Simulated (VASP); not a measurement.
Crystal: TiSi.

```xyz
2
Lattice="3.7989 0.0000 0.0000 0.0000 1.8067 2.1395 0.0000 -1.8067 2.1395" Properties=species:S:1:pos:R:3 pbc="T T T"
Ti    0.0000    0.0000    0.1919
Si    1.8995    0.0000    2.3819
```

The cell comes from a database or a generator and needn't be the stable form of this composition.

- Program: VASP 6.6.1
- Task: relaxation of cell and atoms
- Functional: LDA
- Potentials or basis: VASP PAW LDA potentials, release 64 (Ti_sv, Si)
- Cutoff: 600 eV
- k mesh: 6 × 8 × 8
- Occupations: fermi-dirac, width 0.05 eV
- Spin: no spin polarisation

At the start: pressure -7.7 GPa; volume 14.68 Å³/atom.

Question: Where does the relaxation end?

Answer: Over 22 steps the energy falls by 30.1 meV/atom and the volume is 13.73 Å³/atom (-6.5 %); space group Cmmm (No. 65, to 0.05 Å).

Step by step:
```tsv
step	energy change (eV)	largest force (eV/Å)	pressure (GPa)	volume (Å³)
1	0.0000	0.0243	-7.67	29.37
2	-0.0190	0.0619	7.44	26.48
3	-0.0436	0.0357	0.31	27.67
4	-0.0525	0.0483	0.25	27.57
5	-0.0582	0.0593	0.40	27.43
6	-0.0509	0.0649	1.28	27.13
7	-0.0589	0.0633	0.59	27.37
8	-0.0592	0.0470	-0.71	27.61
9	-0.0594	0.0533	-0.42	27.51
10	-0.0593	0.0544	-0.18	27.49
11	-0.0594	0.0543	-0.16	27.50
12	-0.0594	0.0539	-0.18	27.50
13	-0.0594	0.0537	-0.19	27.51
14	-0.0597	0.0425	-0.15	27.49
15	-0.0602	0.0058	0.12	27.43
16	-0.0602	0.0004	0.20	27.42
17	-0.0602	0.0053	0.24	27.42
18	-0.0601	0.0098	-0.59	27.56
19	-0.0603	0.0004	0.01	27.46
20	-0.0603	0.0015	-0.03	27.47
21	-0.0603	0.0006	0.01	27.46
22	-0.0603	0.0011	-0.02	27.46
```

Final structure:
```cif
data_structure
_symmetry_space_group_name_H-M 'P 1'
_symmetry_Int_Tables_number 1
_cell_length_a 3.7993
_cell_length_b 2.6968
_cell_length_c 2.6968
_cell_angle_alpha 83.697
_cell_angle_beta 90.000
_cell_angle_gamma 90.000
_cell_volume 27.46
loop_
_atom_site_label
_atom_site_type_symbol
_atom_site_fract_x
_atom_site_fract_y
_atom_site_fract_z
_atom_site_occupancy
Ti1 Ti 0.00000 0.05078 0.05078 1
Si1 Si 0.50000 0.55072 0.55072 1
```

Timing: the LDA cell relaxation behind this (2 atoms in its input) took 5.1 min of wall time on one MPI rank of Intel Xeon Platinum 8488C (Sapphire Rapids). Command: `mpirun -np 1 vasp_std > vasp.out`. The host was shared, so the time is rough.
